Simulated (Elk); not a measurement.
## Band structure of Rb

```
CELL_PARAMETERS angstrom
2.53818 -4.44472 0.00000
2.53818 4.44472 0.00000
0.00000 0.00000 8.44800
ATOMIC_POSITIONS crystal
Rb 0.83971 0.16029 0.25000
Rb 0.16029 0.83971 0.75000
```

Atom numbers follow the list: Rb1, Rb2.

Structure from Materials Project entry mp-975204 (possibly hypothetical), not relaxed further.

Computed with Elk 11.2.3 with local patches, DFT, PBE, all-electron APW+lo, Dirac cores, scalar-relativistic bands.

Settings: a Γ-centred 8×8×4 k mesh, Fermi–Dirac smearing of 0.0544 eV, R·Kmax = 8 on the mean sphere radius, lmax = 10, no spin polarisation; local orbitals for empty d or f shells were added to the species files; no run of a second program bears this one out, and levels, gaps and moments can depend on Elk's basis and start.

Points in fractions of the reciprocal vectors of this cell: Γ (0, 0, 0), Y (-0.5, 0.5, 0), C0 (-0.332, 0.668, 0), Σ0 (0.332, 0.332, 0), Z (0, 0, 0.5), A0 (0.332, 0.332, 0.5), E0 (-0.332, 0.668, 0.5), T (-0.5, 0.5, 0.5). The path runs Γ–Y–C0–Σ0–Γ–Z–A0–E0–T. Energies are in eV from the Fermi level; (×n) counts levels within 4 meV of each other, which need not be degenerate by symmetry.

(1) List the levels at A0 between -14 and 6 eV.

(2) List the levels at E0 between -14 and 6 eV.

(3) List the levels at Γ between -14 and 6 eV.

(4) What is the band gap?

Results:

(1) -13.00 (×2), -12.98 (×2), -12.95 (×2), 1.10 (×2), 1.26 (×2), 1.31 (×2), 3.76 (×2), 4.39 (×2), 5.29 (×2), 5.78 (×2).

(2) -13.00 (×2), -12.98 (×2), -12.95 (×2), 1.10 (×2), 1.26 (×2), 1.31 (×2), 3.76 (×2), 4.39 (×2), 5.29 (×2), 5.78 (×2).

(3) -13.01, -12.94 (×2), -12.93 (×3), -1.87, 0.14, 0.64, 3.43, 3.48, 3.55, 3.87 (×2), 4.30, 4.44, 5.16, 5.22, 5.36, 5.81.

(4) none: bands cross the Fermi level, a metal.

Run time: the Elk run behind this (2 atoms in its input) took 2.9 min (wall time) on one thread of Intel Xeon Platinum 8488C (Sapphire Rapids). The command was `OMP_NUM_THREADS=1 elk`. The host was shared with other jobs, which can slow a run.
